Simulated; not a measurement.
Crystal: SrIr2.

```xyz
6
Lattice="0.0000 3.8500 3.8500 3.8500 0.0000 3.8500 3.8500 3.8500 0.0000" Properties=species:S:1:pos:R:3 pbc="T T T"
Ir    2.8875    0.9625    2.8875
Ir    2.8875    2.8875    0.9625
Ir    0.9625    2.8875    2.8875
Ir    0.9625    0.9625    0.9625
Sr    5.7750    5.7750    5.7750
Sr    3.8500    3.8500    3.8500
```

* Program: an electronic-structure code
* Task: relaxation of cell and atoms
* Functional: PBEsol
* Potentials or basis: built-in PAW
* Cutoff: 420 eV (not typed: the program's choice for these potentials)
* k mesh: 6 × 6 × 6
* Occupations: fermi-dirac, width 0.05 eV
* Spin: no spin polarisation

At the start: volume 19.02 Å³/atom.

Where does the relaxation end?

It ends after 4 steps and the volume is 18.57 Å³/atom (-2.4 %); space group Fd-3m (No. 227, to 0.05 Å).

The path:
```
step  energy change (eV)  largest force (eV/Å)  volume (Å³)
   1              0.0000                0.0000       114.13
   2             -0.0327                0.0000       111.63
   3             -0.0330                0.0000       111.42
   4             -0.0323                0.0000       111.42
```

Final structure:
```
Ir Sr
1.0
     0.00000    3.81929    3.81929
     3.81929    0.00000    3.81929
     3.81929    3.81929    0.00000
Ir Sr
4 2
Direct
  0.12500 0.62500 0.12500
  0.12500 0.12500 0.62500
  0.62500 0.12500 0.12500
  0.12500 0.12500 0.12500
  0.75000 0.75000 0.75000
  0.50000 0.50000 0.50000
```

Caveat: the plane-wave basis is chosen anew once the cell has moved, so the energies of steps on either side of that aren't comparable; the PAW data sets come from PBE, with cores solved anew for the run's functional, which leaves a small shift of forces and pressure.

Run time: a run of the PBEsol cell relaxation behind this (6 atoms in its input) took 18 s of wall time on one thread of Intel Xeon at 2.3 GHz, with a peak memory of 0.46 GiB. Command: `dft run input.yaml --threads 1 --pin off --max-ram 3584MiB --backend cpu --events-out ev --progress --plain --runs-dir out`. The host was shared with other jobs. The program was a development build.
